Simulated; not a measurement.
The system is GaP.

```
CELL_PARAMETERS angstrom
3.84172 0.00000 0.00000
-1.92086 3.32703 0.00000
0.00000 0.00000 6.33293
ATOMIC_POSITIONS crystal
Ga 0.33333 0.66667 0.00005
Ga 0.66667 0.33333 0.50005
P 0.33333 0.66667 0.37395
P 0.66667 0.33333 0.87395
```

Measurements of this composition are mostly on another form, of space group No. 216.

Base run:

- Program: an electronic-structure code
- Functional: revPBE
- Potentials or basis: built-in PAW
- Cutoff: 420 eV (not typed: the program's choice for these potentials)
- k mesh: 8 × 8 × 4
- Occupations: fermi-dirac, width 0.05 eV
- Spin: no spin polarisation

Its results: band gap on the k mesh 1.44 eV, direct; pressure 4.0 GPa; largest force 0.005 eV/Å.

Task: The run is repeated on the same cell with these changes: functional from revPBE to PBE. What comes out?

Result: Band gap on the k mesh 1.37 eV, direct; pressure 2.5 GPa; largest force 0.003 eV/Å.

PBE binds more tightly than revPBE, so the same cell stands under less pressure.

Caveats: the PAW data sets come from PBE, with cores solved anew for the run's functional, which leaves a small shift of forces and pressure (some runs).

Wall time of the runs with 4 atoms in the input: PBE band structure, 24 s; revPBE band structure, 26 s. They ran on 2 threads of AMD EPYC (Zen 3). This isn't a like-for-like benchmark. The hosts were shared, so the times are rough. The program was a development build.
